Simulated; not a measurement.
Write the native input for the program that does the following.

* Task: relaxation of cell and atoms
* Functional: BLYP
* Dispersion: D4
* Potentials or basis: built-in PAW
* Cutoff: 420 eV (not typed: the program's choice for these potentials)
* k mesh: 3 × 3 × 5
* Occupations: fermi-dirac, width 0.05 eV
* Spin: no spin polarisation

Crystal: CaCl2.

```
Ca Cl
1.0
     6.40524    0.00000    0.00000
     0.00000    6.40524    0.00000
     0.00000    0.00000    4.18433
Ca Cl
2 4
Direct
  0.00000 0.00000 0.00000
  0.50000 0.50000 0.50000
  0.19680 0.80320 0.50000
  0.30320 0.30320 0.00000
  0.80320 0.19680 0.50000
  0.69680 0.69680 0.00000
```

The cell comes from a database or a generator and needn't be the stable form of this composition.

These files were run (other wordings do the same):

input.yaml

```yaml
crystal:
  lattice:
    - [6.40523845, 0.0, 0.0]
    - [0.0, 6.40523845, 0.0]
    - [0.0, 0.0, 4.18432545]
  atoms:
    - { symbol: Ca, position: [0.0, 0.0, 0.0] }
    - { symbol: Ca, position: [0.5, 0.5, 0.5] }
    - { symbol: Cl, position: [0.19679613, 0.80320387, 0.5] }
    - { symbol: Cl, position: [0.30320387, 0.30320387, 0.0] }
    - { symbol: Cl, position: [0.80320387, 0.19679613, 0.5] }
    - { symbol: Cl, position: [0.69679613, 0.69679613, 0.0] }
hamiltonian:
  xc: blyp
  pseudopotentials: { kind: paw }
  dispersion: d4
kpoints:
  mp_grid: { grid: [3, 3, 5] }
scf:
  occupations: { method: fermi_dirac, width: 0.05 }
output:
  forces: true
  stress: true
  eigenvalues: true
relax:
  f_tol: 0.01
  max_steps: 40
  cell: { stress_tol: 0.05 }
```

Potentials or basis: built-in PAW.

Run with:

```sh
$ dft run input.yaml --threads 2 --pin off --max-ram 5632MiB --backend cpu --events-out ev --progress --plain --runs-dir out
```

Results of the run:

- Relaxed volume: 28.21 Å³/atom
- Relaxed cell: a = 6.371 Å, b = 6.371 Å, c = 4.170 Å, α = 90.00°, β = 90.00°, γ = 90.00°
- Space group after relaxing (to 0.05 Å): P4_2/mnm (No. 136)
- Energy gained by relaxing: 0.7 meV/atom
- Ionic steps: 4
- Pressure after relaxing: 0.0 GPa
- Largest force after relaxing: 0.003 eV/Å
- Band gap on the k mesh: 5.29 eV, direct

Caveat: odd divisions of the mesh miss points on the zone boundary, where band edges often lie, so the gap on the mesh can be too wide; the plane-wave basis is chosen anew once the cell has moved, so the energies of steps on either side of that aren't comparable; the PAW data sets come from PBE, with cores solved anew for the run's functional, which leaves a small shift of forces and pressure.

Wall time 6.8 s on 2 threads of Arm Neoverse V2, with other jobs on the host, peak memory 0.4 GiB.
